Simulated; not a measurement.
## NaLaMgWO6: field gradients at two levels of theory

Cell: a Materials Project structure (computed, not necessarily an observed phase), taken as it stands.

Space group P4/nmm:1 (No. 129); a = 5.6035, c = 8.0198 Å.

```csv
site,Wyckoff,site symmetry,x,y,z
Na,2b,-4m2,0.0000,0.0000,0.5000
La,2a,-4m2,0.0000,0.0000,0.0000
Mg,2c,4mm,0.0000,0.5000,0.2552
W,2c,4mm,0.0000,0.5000,0.7431
O9,8j,..m,0.2435,0.2565,0.7704
O11,2c,4mm,0.0000,0.5000,0.9965
O13,2c,4mm,0.0000,0.5000,0.5099
```

One atom of each set is listed.

First run. Method: Kohn–Sham DFT, PBE, plane waves and PAW, scalar-relativistic, 420 eV cutoff, Γ-centred 4×4×3 k-points, Fermi–Dirac smearing 0.02 eV.

```json
{"site": "Na", "V_zz (10²¹ V/m²)": "0.17", "η": "0.00"}
{"site": "La", "V_zz (10²¹ V/m²)": "0.69", "η": "0.00"}
{"site": "W", "V_zz (10²¹ V/m²)": "-2.24", "η": "0.00"}
{"site": "O9", "V_zz (10²¹ V/m²)": "-1.05", "η": "0.62"}
{"site": "O11", "V_zz (10²¹ V/m²)": "0.73", "η": "0.00"}
{"site": "O13", "V_zz (10²¹ V/m²)": "-0.96", "η": "0.00"}
```

Second run. The same atoms and settings, except that the functional is PBEsol.

Task: Given the first result, estimate the second.

Result: 

```tsv
site	V_zz	η	change of V_zz
Na	0.15	0.00	-0.02
La	0.79	0.00	+0.10
W	-2.26	0.00	-0.02
O9	-1.01	0.50	+0.04
O11	0.64	0.00	-0.09
O13	-1.06	0.00	-0.10
```

The largest change of V_zz is on O13, from -0.96 to -1.06. In per cent, |V_zz| changes by +14 on La, +1 on W, -13 to +10 on O (all sites that start above 0.5). Sites with |V_zz| of 0.02 or less aren't listed.

Without spin–orbit coupling the gradients at and beside W can be off by some per cent, at some sites by more.
For the first run: The largest force is 0.9 eV/Å, so the atoms aren't at the calculated equilibrium and relaxing them would move these values.
For the second run: At this cell the PBEsol pressure is -8 GPa, so with PBEsol the cell would shrink if it were relaxed. The largest force is 1.1 eV/Å, so the atoms aren't at the calculated equilibrium and relaxing them would move these values.

Of two timed runs behind this (inputs of 20 atoms), the shorter needed 30 s of wall time and the longer 32 s, on one thread of Arm Neoverse V2. Launch command: `dft run input.yaml --threads 1 --pin off --max-ram 2560MiB --backend cpu --events-out ev --progress --plain --runs-dir out`. The hosts were shared with other jobs. The program was a development build.
